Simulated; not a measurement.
Crystal: NaTiO2.

```
Ti Na O
1.0
     1.50659    0.86983    5.39905
    -1.50659    0.86983    5.39905
     0.00000   -1.73966    5.39905
Ti Na O
1 1 2
Cartesian
  0.0000 0.0000 8.0986
  0.0000 0.0000 0.0000
  0.0000 0.0000 3.8257
  0.0000 0.0000 12.3714
```

The cell comes from a database or a generator and needn't be the stable form of this composition.

Base run:

```yaml
Program: an electronic-structure code
Functional: PBEsol
Potentials_or_basis: built-in PAW
Cutoff: "420 eV (not typed: the program's choice for these potentials)"
k_mesh: 10 × 10 × 10
Occupations: fermi-dirac, width 0.05 eV
Spin: no spin polarisation
Hubbard_terms: Ti d U = 8 eV
```

Its results: band gap on the k mesh none (metal or under the smearing width); pressure 3.4 GPa; largest force 0.117 eV/Å.

**Question.** The run is repeated on the same cell with these changes: hubbard terms from Ti d U = 8 eV to none; hubbard projectors from ortho-atomic (the default) to none. What comes out?

**Answer.** Band gap on the k mesh none (metal or under the smearing width); pressure -3.9 GPa; largest force 0.031 eV/Å.

Caveats: an odd number of electrons without spin polarisation forces a metal; a magnetic or distorted state may lie lower; the PAW data sets come from PBE, with cores solved anew for the run's functional, which leaves a small shift of forces and pressure; U without spin polarisation on a metal has little footing (some runs); semilocal functionals often make such compounds metallic where correlation or magnetic order opens a gap, which also shifts bond lengths (some runs).

Timing: of two timed runs behind this (inputs of 4 atoms), the shorter took 8.8 s of wall time and the longer 12 s, on 2 threads of Arm Neoverse V2. Launch command: `dft run input.yaml --threads 2 --pin off --max-ram 5632MiB --backend cpu --events-out ev --progress --plain --runs-dir out`. The hosts were shared with other jobs. The program was a development build.
